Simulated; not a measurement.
## YOF: the gap under strain

YOF, P4/nmm, a = 3.811 Å, c = 5.421 Å. The structure is a Materials Project entry; whether it is the stable form wasn't checked. The program: PBEsol, PAW, 420 eV, Γ-centred 6×6×4 mesh on 6 atoms, Gaussian smearing 0.02 eV; no spin polarisation. Series: biaxial strain in the a-b plane, c and atoms relaxed; x is the strain in per cent. The gap is sought over the whole zone.

| x (%) | gap y (eV) |
| --- | --- |
| -3.0 | ? |
| -2.0 | 5.125 |
| -1.0 | 5.091 |
| 0.0 | 5.029 |
| 1.0 | 4.952 |
| 2.0 | 4.866 |
| 3.0 | 4.776 |

Task: Fit y = E0 + c1 x + c2 x² to the other rows, give the deformation potential for this strain, and predict the missing gap.

Result: Least squares on the rows shown. y = 5.0267 − 0.064629 x − 0.0067143 x². The deformation potential is 100 c1 = -6.46 eV per unit strain. With a term in x³ added, the coefficient of x becomes -0.07012, 9 % more, which shows how far this figure hangs on the form. At x = -3.0 the fit asked for gives 5.160 eV. The run gave 5.074 eV, so the fit is 0.086 eV too high, 25 % of the span of the series, against an rms of 0.004 eV on the fitted rows. The row lies outside the fitted range. With a term in x³ added, a fit to the same known rows predicts 5.128 eV, which recovers part of the miss; the known rows don't hold the rest. The records add, with no proof that it causes the miss: a band edge sits at another point of the zone than in the run one row down.

Semilocal functionals give gaps under the measured ones; changes of the gap mostly carry over better.

Time and hardware: 14 of the runs behind this (inputs of 6 atoms) needed 5.8 to 28 s of wall time each (median 18 s), on one thread of Intel Xeon at 2.7 GHz. Of these: PBEsol single point, 5.8 s; PBEsol cell relaxation (6 runs), 22 to 28 s each. Launch command: `dft run input.yaml --threads 1 --pin off --max-ram 2560MiB --backend cpu --events-out ev --progress --plain --runs-dir out`. This isn't a like-for-like benchmark. The hosts were shared with other jobs. The program was a development build.
